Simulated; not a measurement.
# TiPd2 (I4/mmm): a series of runs

Aim: see how the results for TiPd2 move with the level of theory and the settings. Levels: LDA, PBE. Tasks: relaxation of cell and atoms.

Program: an electronic-structure code. These are calculated values, not measurements. Logs are shortened: lines on timing, memory, paths and dates and some standing lists are left out, and cuts for length are marked.

### 1 The structure

The structure is tetragonal, space group I4/mmm (No. 139). Conventional cell: a = 3.275 Å, b = 3.275 Å, c = 8.776 Å, α = 90.00°, β = 90.00°, γ = 90.00°. Around Pd (site symmetry 4mm) lie 5 Ti at 2.69 to 3.01 Å and 5 Pd at 2.75 to 2.83 Å. Ti (site symmetry 4/mmm) has 10 Pd at 2.69 to 3.01 Å as nearest neighbours.

The cell comes from a database or a generator and needn't be the stable form of this composition.

### 2 Relaxation of cell and atoms, LDA

Input file input.yaml:

```yaml
crystal:
  lattice:
    - [-1.637398, 1.637398, 4.388233]
    - [1.637398, -1.637398, 4.388233]
    - [1.637398, 1.637398, -4.388233]
  atoms:
    - { symbol: Pd, position: [0.343135, 0.343135, 0.0] }
    - { symbol: Pd, position: [0.656865, 0.656865, 0.0] }
    - { symbol: Ti, position: [0.0, 0.0, 0.0] }
hamiltonian:
  xc: lda
  pseudopotentials: { kind: paw }
kpoints:
  mp_grid: { grid: [11, 11, 11] }
scf:
  occupations: { method: fermi_dirac, width: 0.05 }
output:
  forces: true
  stress: true
  eigenvalues: true
relax:
  f_tol: 0.01
  max_steps: 40
  cell: { stress_tol: 0.05 }
```

Potentials or basis: built-in PAW.

The run is started by

```sh
dft run input.yaml --threads 2 --pin off --max-ram 5632MiB --backend cpu --events-out ev --progress --plain --runs-dir out
```

The program printed:

```text
Warning: RAYON_NUM_THREADS=2 ignored (pool sized by the plan → 2); use --threads N
basis.fft_grid_basis auto: the FFT boxes are laid along the combinations [[1, 0, 1], [0, 1, 1], [0, 0, 1]] of the cell's own vectors, 3.275, 3.275 and 4.962 Å long. The dense box has 24×24×36 points. Along the cell's own vectors, as sized, it would have 36×36×36, 2.25 times as many. Of the 16 symmetry operations that the crystal satisfies within crystal.symmetry.tolerance (time reversal apart; of a slab, those that keep its plane) the dense box along the cell's own vectors carries 16, and the one as laid loses 12 of those. basis.fft_grid_basis: typed keeps the cell's own vectors: state it where this run's energies or levels are differenced outside the engine with another run's, or held beside a run that keeps those vectors.
Engine: dft, x86_64-unknown-linux-gnu
Pseudopotentials: kind: paw
Pseudopotential: Pd, paw, valence charge 18, recommended cutoff 420 eV (normal), Pd.paw
Pseudopotential: Ti, paw, valence charge 12, recommended cutoff 420 eV (normal), Ti.paw
Functional definition: SPW92
  exchange = slater_x
  correlation = pw_c
Crystal: 3 atoms, lattice volume = 47.061 Å³
Basis set: ecut = 420 eV, 939 PW (Γ), FFT grids on a1+a3, a2+a3, a3
Bands: 29, of which v1, the nominal top of the filled ones, is band 24 counted from 1 (23 counted from 0)
Symmetry: 16 space group operations
Space group: I4/mmm (ITA 139), of the structure as read, at distance tolerance 3.6e-5 Å
k-points: 126 of 1331
Non-local potential: Pd, projectors of the file, l = 0: 2, l = 1: 2, l = 2: 2, l = 3: 1
Non-local potential: Ti, projectors of the file, l = 0: 3, l = 1: 2, l = 2: 3, l = 3: 1
PAW form: soft (Blöchl's): semilocal exchange-correlation on the pseudo side does not see the compensation charge
PAW frozen core: Pd, regenerated for the run's functional, and the local potential with it (the file was generated under x = pbe(κ = 0.804, μ = 0.2195149727645171), c = pbe(β = 0.06672455060314922))
PAW frozen core: Ti, regenerated for the run's functional, and the local potential with it (the file was generated under x = pbe(κ = 0.804, μ = 0.2195149727645171), c = pbe(β = 0.06672455060314922))
PAW one-centre angular grid: Pd, 590 points (default); XC on 64 Gauss nodes
PAW one-centre angular grid: Ti, 590 points (default); XC on 64 Gauss nodes
Initial density: superposition of atomic densities (neutral atoms: chi_scale 0, normalization atom), corrected by the library's trained network
Initial wavefunctions: pseudopotential atomic-orbital guess
Functional: x = slater, c = lda
SCF iter   1: F=—  HF=-16141.296471 eV  |F-HF|=—  |Δ(HF+E_count)|=         —  Δρ=1.29e-2  dr2=8.97e-2  ethr=1.77e-3  ⟨swp⟩=5.5  Hψ=13246  notcnv=0
preconditioner: auto → Kerker (q_TF=auto, 2.737 Å⁻¹)  [metal: Δε(μ)=0.027 eV  Ē_g=4.618 eV  σ=0.050 eV  W_gap=0.13  n_scr=14 (ndim 8)  ℏωp=26.5 eV  f_vac=0.000  D(μ)=2.44/eV (n_scr^D=24)]
SCF iter   2: F=—  HF=-16141.286764 eV  |F-HF|=—  |Δ(HF+E_count)|=   9.71e-3  Δρ=5.32e-3  dr2=1.58e-2  ethr=1.87e-4  ⟨swp⟩=2.0  Hψ=5249  notcnv=0
SCF iter   3: F=—  HF=-16141.284918 eV  |F-HF|=—  |Δ(HF+E_count)|=   1.85e-3  Δρ=1.21e-3  dr2=1.06e-3  ethr=3.30e-5  ⟨swp⟩=1.1  Hψ=3661  notcnv=0
SCF iter   4: F=—  HF=-16141.284817 eV  |F-HF|=—  |Δ(HF+E_count)|=   1.00e-4  Δρ=2.39e-4  dr2=3.11e-5  ethr=2.21e-6  ⟨swp⟩=1.5  Hψ=3922  notcnv=0
SCF iter   5: F=—  HF=-16141.284813 eV  |F-HF|=—  |Δ(HF+E_count)|=   4.79e-6  Δρ=4.79e-5  dr2=9.04e-7  ethr=6.48e-8  ⟨swp⟩=2.0  Hψ=5139  notcnv=0
SCF iter   6: F=-16141.284813 eV  HF=-16141.284813 eV  |F-HF|=8.47e-9  |Δ(HF+E_count)|=   6.04e-8  Δρ=7.18e-6  dr2=2.30e-8  ethr=2.08e-10  ⟨swp⟩=5.0  Hψ=13983  notcnv=0
SCF 1 converged in 6 iterations: F = -16141.284813 eV  dr2 = 2.30e-8
relax step   1: F+E_penalty+E_count = -16141.28481261 eV  Δ(F+E_penalty+E_count) = +0.000e0 eV  max|allowed force component| = 1.465e-1 eV/Å  Δτ_max = 0.0000 Å  P = -13.240 GPa  Ω = 47.061 Å³  (6 SCF iters, dr2 threshold 1.00e-7 eV, accepted)
Crystal: 3 atoms, lattice volume = 41.238 Å³
Basis set: ecut = 420 eV, 793 PW (Γ), FFT grids on a1+a3, a2+a3, a3
Initial density: handed on by an earlier stage of this run
Initial wavefunctions: those handed on with the density
SCF iter   1: F=—  HF=-16141.684850 eV  |F-HF|=—  |Δ(HF+E_count)|=         —  Δρ=5.96e-2  dr2=2.94e0  ethr=3.10e-3  ⟨swp⟩=4.8  Hψ=12331  notcnv=0
preconditioner: auto → Kerker (q_TF=auto, 2.798 Å⁻¹)  [metal: Δε(μ)=0.027 eV  Ē_g=5.009 eV  σ=0.050 eV  W_gap=0.13  n_scr=10 (ndim 8)  ℏωp=28.3 eV  f_vac=0.000  D(μ)=1.58/eV (n_scr^D=10)]
SCF iter   2: F=—  HF=-16141.470137 eV  |F-HF|=—  |Δ(HF+E_count)|=   2.15e-1  Δρ=3.10e-2  dr2=8.85e-1  ethr=3.10e-3  ⟨swp⟩=2.0  Hψ=5230  notcnv=0
SCF iter   3: F=—  HF=-16141.368444 eV  |F-HF|=—  |Δ(HF+E_count)|=   1.02e-1  Δρ=6.16e-3  dr2=4.01e-2  ethr=1.84e-3  ⟨swp⟩=2.0  Hψ=4367  notcnv=0
[... 40 lines left out ...]
SCF iter   6: F=-16141.445784 eV  HF=-16141.445784 eV  |F-HF|=4.73e-11  |Δ(HF+E_count)|=  6.91e-11  Δρ=2.92e-7  dr2=5.68e-11  ethr=1.00e-12  ⟨swp⟩=1.0  Hψ=9891  notcnv=0
SCF 5 converged in 6 iterations: F = -16141.445784 eV  dr2 = 5.68e-11
relax step   5: F+E_penalty+E_count = -16141.44578390 eV  Δ(F+E_penalty+E_count) = -1.698e-5 eV  max|allowed force component| = 3.152e-3 eV/Å  Δτ_max = 0.0006 Å  P = +0.011 GPa  Ω = 43.484 Å³  energy of the carried Pulay correction = +8.826e-4 eV  (6 SCF iters, dr2 threshold 6.46e-8 eV, accepted)
Initial wavefunctions: pseudopotential atomic-orbital guess (no wavefunctions were taken with the density)
iter 1 solved again at ethr=3.68e-8 eV; its pass at ethr=3.10e-3 eV (dr2=1.77e-5 eV) is discarded
SCF iter   1: F=—  HF=-16141.444977 eV  |F-HF|=—  |Δ(HF+E_count)|=         —  Δρ=8.54e-5  dr2=4.78e-7  ethr=3.68e-8  ⟨swp⟩=3.0  Hψ=22004  notcnv=0
preconditioner: auto → Kerker (q_TF=auto, 2.774 Å⁻¹)  [metal: Δε(μ)=0.011 eV  Ē_g=5.134 eV  σ=0.050 eV  W_gap=0.06  n_scr=10 (ndim 8)  ℏωp=27.6 eV  f_vac=0.000  D(μ)=2.27/eV (n_scr^D=24)]
SCF iter   2: F=—  HF=-16141.444978 eV  |F-HF|=—  |Δ(HF+E_count)|=   1.06e-6  Δρ=4.58e-5  dr2=2.32e-7  ethr=9.95e-10  ⟨swp⟩=2.2  Hψ=6335  notcnv=0
SCF iter   3: F=—  HF=-16141.444978 eV  |F-HF|=—  |Δ(HF+E_count)|=   3.10e-8  Δρ=7.05e-6  dr2=1.80e-8  ethr=4.84e-10  ⟨swp⟩=2.0  Hψ=6651  notcnv=0
SCF iter   4: F=—  HF=-16141.444978 eV  |F-HF|=—  |Δ(HF+E_count)|=   2.00e-9  Δρ=7.27e-7  dr2=2.77e-10  ethr=3.74e-11  ⟨swp⟩=2.2  Hψ=4889  notcnv=0
iter 5 did not close the SCF: its close was put off for the readings that it lacked (scf_convergence_deferred on its scf_iter line)
SCF iter   5: F=-16141.444978 eV  HF=-16141.444978 eV  |F-HF|=3.64e-12  |Δ(HF+E_count)|=  4.00e-11  Δρ=1.71e-7  dr2=7.63e-12  ethr=1.00e-12  ⟨swp⟩=2.6  Hψ=6036  notcnv=0
SCF iter   6: F=-16141.444978 eV  HF=-16141.444978 eV  |F-HF|=0.00e0  |Δ(HF+E_count)|=  3.64e-12  Δρ=4.44e-8  dr2=7.15e-13  ethr=1.00e-12  ⟨swp⟩=3.7  Hψ=14309  notcnv=0
SCF 6 converged in 6 iterations: F = -16141.444978 eV  dr2 = 7.15e-13
relax step   6: F+E_penalty+E_count = -16141.44497778 eV  Δ(F+E_penalty+E_count) = +8.061e-4 eV  max|allowed force component| = 3.255e-3 eV/Å  Δτ_max = 0.0000 Å  P = +0.011 GPa  Ω = 43.484 Å³  stress off target by 3.11e-2 GPa  SCF on the basis re-selected at this cell (its energy is not comparable with the rows above)  (6 SCF iters)
basis re-selected at this cell: Δ(F+E_penalty+E_count) = +8.061e-4 eV, ΔP = +0.000 GPa vs the last step (what re-selecting the basis moved, of the pressure what is left beyond the Pulay correction that the steps carried, after the strain that the cell walked since its last selection, with what the two solves' SCF thresholds leave and, on support functions, any second-order correction that the steps lacked; it is no measure of the basis error at this ecutwfc). This SCF's stress stands 3.11e-2 GPa from its target on what of the cell is left free (relax.cell.stress_tol is 5.00e-2 GPa) and its largest allowed force component is 3.25e-3 eV/Å (relax.f_tol is 1.00e-2 eV/Å): within both
SCF converged after 6 iterations
Free energy (F): -16141.444978 eV
Harris-Foulkes:  -16141.444978 eV  (|F-HF|=0.00e0)
Internal energy: -16141.426966 eV  (E = F + TS)
E sigma→0 (E₀):  -16141.435972 eV
Entropy (-TS):   -0.018012 eV (-6.004 meV/atom)
Fermi energy:    19.047155 eV
--- Per-component energies (eV) ---
  E_band       = -414.572663
  E_kinetic    = 1304.886721
  E_local      = -4337.714488  (includes V_loc(G=0)·N_el)
  E_nonlocal   = 454.054665
  E_hartree    = 1773.869121
  E_xc         = -435.446784
  E_vxc        = -548.765428  (∫ρ·V_xc dr)
  E_paw        = -8243.723078  (= ΣΔE_a)
  E_vpaw       = -834.772861  (= ΣTr[D̂ρ^β])
  E_aug_tail   = 0.000461  (compensation charges beyond the density's cutoff)
  E_ewald      = -6659.041002
  E_core_change = 1.687418  (= ΣΔE_core)
  E_smearing   = -0.018012  (= −TS)
  E_closure    = 0.000000  (closes the sum)
  Σ components = -16141.444978   (vs F -16141.444978, Δ=0.00e0)
--- Forces (eV/Å), atoms counted from 1 ---
  atom   1  Pd     0.00000000     0.00000000    -0.00325488
  atom   2  Pd     0.00000000     0.00000000     0.00325488
  atom   3  Ti     0.00000000     0.00000000     0.00000000
  max |Σ_I F_I| component: 5.55e-17 eV/Å
--- Stress (GPa, compression-positive) ---
        0.031124       0.000000       0.000000
        0.000000       0.031124       0.000000
        0.000000       0.000000      -0.029422
  P = ⅓ Tr σ = 0.0109 GPa (0.109 kbar)
--- Band table (eV; the first three rows and the last of 126) ---
  k-point 0: bands = ["-65.4491", "-65.3986", "-37.5523", "-31.3260", "-31.2645", "-31.2645", "-31.1598", "-31.1598", "-31.0692", "-14.0996", "-14.0445", "-14.0445", "11.5616", "14.3344", "14.6842", "14.9494", "15.2886", "15.5615", "16.1746", "16.1746", "16.4908", "16.4908", "17.5275", "18.4792", "19.9727", "19.9727", "20.0359", "21.3428", "24.4075"]
  k-point 1: bands = ["-65.4473", "-65.3997", "-37.5505", "-31.3284", "-31.2691", "-31.2615", "-31.1661", "-31.1612", "-31.0679", "-14.0964", "-14.0568", "-14.0552", "11.8562", "14.4177", "14.7932", "14.9559", "15.2034", "15.5758", "16.1196", "16.1449", "16.2049", "16.6196", "17.2899", "18.6263", "19.9618", "20.0617", "20.2515", "21.4162", "24.7314"]
  k-point 2: bands = ["-65.4424", "-65.4027", "-37.5452", "-31.3324", "-31.2813", "-31.2508", "-31.1862", "-31.1651", "-31.0672", "-14.0891", "-14.0882", "-14.0838", "12.6336", "14.6588", "14.8081", "15.0133", "15.0709", "15.7036", "15.7269", "15.8858", "16.0790", "16.9088", "17.3628", "18.8055", "19.8877", "20.1841", "20.5618", "21.3397", "25.5575"]
  k-point 125: bands = ["-65.4347", "-65.4127", "-37.5533", "-31.2862", "-31.2774", "-31.2080", "-31.1908", "-31.1461", "-31.1374", "-14.1048", "-14.0554", "-14.0428", "13.5804", "13.6146", "13.6237", "14.0835", "15.2877", "15.5761", "15.8537", "16.2496", "16.9094", "17.2215", "17.2836", "18.3056", "19.6342", "20.9433", "21.0285", "21.1653", "21.3925"]
--- Relaxed structure (5 steps of the walk, 5 accepted, 1 SCFs on fresh bases) ---
  F+E_penalty+E_count = -16141.44497778 eV   max|allowed force component| = 3.255e-3 eV/Å   (the final SCF, on the basis selected at the relaxed cell)
  cell:  # Å, volume = 43.4841 Å³
    - [-1.600324149785999, 1.600324149785999, 4.2447700231056515]
    - [1.600324149785999, -1.600324149785999, 4.2447700231056515]
    - [1.600324149785999, 1.600324149785999, -4.2447700231056515]
  atoms:
    - { symbol: Pd, position: [0.3421308450409614, 0.3421308450409614, -4.5712901729755365e-33] }
    - { symbol: Pd, position: [0.6578691549590386, 0.6578691549590386, -7.124925724315505e-33] }
    - { symbol: Ti, position: [1.3177084230917745e-19, 1.3177084230919163e-19, 1.0476878403555046e-32] }
```

It took 86 s on 2 threads of Intel Xeon at 2.50GHz (Skylake/Cascade Lake), shared host; peak memory 0.47 GiB.

What came out:

| Quantity | Value |
| --- | --- |
| Free energy | -16141.4450 eV |
| Relaxed volume | 14.49 Å³/atom |
| Relaxed cell | a = 4.810 Å, b = 4.810 Å, c = 4.810 Å, α = 141.14°, β = 141.14°, γ = 56.13° |
| Space group after relaxing (to 0.05 Å) | I4/mmm (No. 139) |
| Energy gained by relaxing | 53.4 meV/atom |
| Ionic steps | 6 |
| Pressure after relaxing | 0.0 GPa |
| Largest force after relaxing | 0.003 eV/Å |
| Band gap on the k mesh | none (metal or under the smearing width) |

Forces in eV/Å, atoms in the order of the input:
```
Pd   0.000  0.000 -0.003
Pd   0.000  0.000  0.003
Ti   0.000  0.000  0.000
```

The path:
| step | energy change (eV) | largest force (eV/Å) | volume (Å³) |
| --- | --- | --- | --- |
| 1 | 0.0000 | 0.1465 | 47.06 |
| 2 | -0.0794 | 0.1624 | 41.24 |
| 3 | -0.1589 | 0.0171 | 43.86 |
| 4 | -0.1610 | 0.0112 | 43.49 |
| 5 | -0.1610 | 0.0032 | 43.48 |
| 6 | -0.1602 | 0.0033 | 43.48 |

Final structure:
```xyz
3
Lattice="-1.6003 1.6003 4.2448 1.6003 -1.6003 4.2448 1.6003 1.6003 -4.2448" Properties=species:S:1:pos:R:3 pbc="T T T"
Pd    0.0000    0.0000    2.9045
Pd    0.0000    0.0000    5.5850
Ti    0.0000    0.0000    0.0000
```

Caveat: the plane-wave basis is chosen anew once the cell has moved, so the energies of steps on either side of that aren't comparable; the PAW data sets come from PBE, with cores solved anew for the run's functional, which leaves a small shift of forces and pressure.

### 3 Relaxation of cell and atoms, PBE

input.yaml: that of step 2 with these lines changed.

```diff
@@ -10,3 +10,3 @@
 hamiltonian:
-  xc: lda
+  xc: pbe
   pseudopotentials: { kind: paw }
@@ -20,2 +20,6 @@
   eigenvalues: true
+  write_density: true
+  write_potential: true
+  elf: true
+  volumetric_format: npy
 relax:
```

Potentials or basis: built-in PAW.

The run is started by

```sh
dft run input.yaml --threads 2 --pin off --max-ram 5632MiB --backend cpu --events-out ev --progress --plain --runs-dir out
```

Run time: 79 s. Hardware: 2 threads of Intel Xeon at 2.50GHz (Skylake/Cascade Lake), shared host; peak memory 0.49 GiB.

It converged, with:

```
Free energy                            : -16447.2515 eV
Relaxed volume                         : 15.59 Å³/atom
Relaxed cell                           : a = 4.944 Å, b = 4.944 Å, c = 4.944 Å, α = 141.35°, β = 141.35°, γ = 55.81°
Space group after relaxing (to 0.05 Å) : I4/mmm (No. 139)
Energy gained by relaxing              : 0.4 meV/atom
Ionic steps                            : 4
Pressure after relaxing                : 0.0 GPa
Largest force after relaxing           : 0.006 eV/Å
Band gap on the k mesh                 : none (metal or under the smearing width)
```

Forces on the atoms (eV/Å):
```
Pd   0.000  0.000 -0.006
Pd   0.000  0.000  0.006
Ti   0.000  0.000  0.000
```

The path:
```tsv
step	energy change (eV)	largest force (eV/Å)	volume (Å³)
1	0.0000	0.0324	47.06
2	-0.0005	0.0138	46.50
3	-0.0012	0.0061	46.77
4	-0.0011	0.0062	46.77
```

Final structure:
```
Pd Ti
1.0
    -1.63599    1.63599    4.36892
     1.63599   -1.63599    4.36892
     1.63599    1.63599   -4.36892
Pd Ti
2 1
Direct
  0.34311 0.34311 0.00000
  0.65689 0.65689 0.00000
  0.00000 0.00000 0.00000
```

Levels at points of the mesh, in eV from the Fermi level:
```
           k point  band 21  band 22  band 23  band 24  band 25  band 26  band 27  band 28
(0.00, 0.00, 0.00)    -2.37    -2.37    -1.48    -0.51     0.90     0.90     0.92     2.07
```

Caveat: the plane-wave basis is chosen anew once the cell has moved, so the energies of steps on either side of that aren't comparable.
